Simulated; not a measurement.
Crystal: LaP.

```
CELL_PARAMETERS angstrom
0.00000 3.01250 3.01250
3.01250 0.00000 3.01250
3.01250 3.01250 0.00000
ATOMIC_POSITIONS crystal
La 0.00000 0.00000 0.00000
P 0.50000 0.50000 0.50000
```

Program: an electronic-structure code. Alike in all runs: potentials or basis built-in PAW; cell as given; k mesh 4 × 4 × 4; cutoff (eV) 420; smearing fermi-dirac 0.05 eV; the mesh is coarse, so values aren't converged. Hardware: 1 × NVIDIA H100 80GB HBM3 with 2 threads of AMD EPYC 7R13 Processor (Zen 3), on a shared host.

Order these runs on this cell by their wall time, lowest first.
A. task single point; level HSE06; spin SOC, no magnetisation
B. task single point; level HF; spin off
C. task band structure; level HSEsol; spin off; points for each segment of the path 4

B (11 s), C (22 s), A (75 s).

Caveats: all runs use coarse meshes; the magnetic or orbital state may not be the lowest.
